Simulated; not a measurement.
# Deforming YZn

```yaml
crystal:
  lattice:
    - [3.56237, 0.00000, 0.00000]
    - [0.00000, 3.56237, 0.00000]
    - [0.00000, 0.00000, 3.56237]
  atoms:
    - { symbol: Y, position: [0.00000, 0.00000, 0.00000] }
    - { symbol: Zn, position: [0.50000, 0.50000, 0.50000] }
```

Atoms are numbered in the order listed.

The cell is the one relaxed in the Materials Project (mp-2516), not relaxed further here; entries there can be hypothetical.

Spin polarisation is left out, and whether a magnetic state lies lower isn't shown here.

Computed with an electronic-structure code, DFT, PBEsol, all-electron LAPW, scalar-relativistic.

Settings: a Γ-centred 10×10×10 k mesh, Fermi–Dirac smearing of 0.05 eV, basis error target 0.5 meV/atom, no spin polarisation.

The unchanged cell is at -2.16 GPa, so energy changes include a term −P ΔV where the volume moves.

In a metal, stresses and small energies carry noise from the k mesh.

x, y and z are the Cartesian axes of the cell as listed; fractional coordinates follow a strain, and an engineering shear is twice the off-diagonal strain component.

Question: One change gave: energy change +6 meV/atom; stress change (xx, yy, zz, yz, xz, xy) 0.65, 0.65, -1.46, 0.00, 0.00, 0.00 GPa, compression positive. Which change was it?
A. atom 2 (Zn) moved by (0.0000, 0.0000, 0.1200) Å
B. x and y strained by -4 %, z held
C. z strained by +4 % at fixed volume

Answer: C. For x and y strained by -4 %, z held: energy change +7 meV/atom; stress change (xx, yy, zz, yz, xz, xy) 6.00, 6.00, 4.54, 0.00, 0.00, 0.00 GPa, compression positive. For atom 2 (Zn) moved by (0.0000, 0.0000, 0.1200) Å: energy change +9 meV/atom; stress change (xx, yy, zz, yz, xz, xy) 0.26, 0.26, 0.17, 0.00, 0.00, 0.00 GPa, compression positive; change of the force on Zn2 (0.000, 0.000, -0.316) eV/Å.

Question: What force constant does this one finite step give for Zn2 along its displacement (all its periodic images move with it)?

Answer: k = −ΔF·u/|u|² = 2.64 eV/Å², so the force pulls the atom back.

Run times: 4 timed runs behind this (inputs of 2 atoms) took 42 s to 1.8 min of wall time each, on one thread of Arm Neoverse N1. Launch command: `dft run input.yaml --threads 1 --pin off --max-ram 2048MiB --backend cpu --events-out ev --progress --plain --runs-dir out`. The hosts were shared, and the program was a development build.
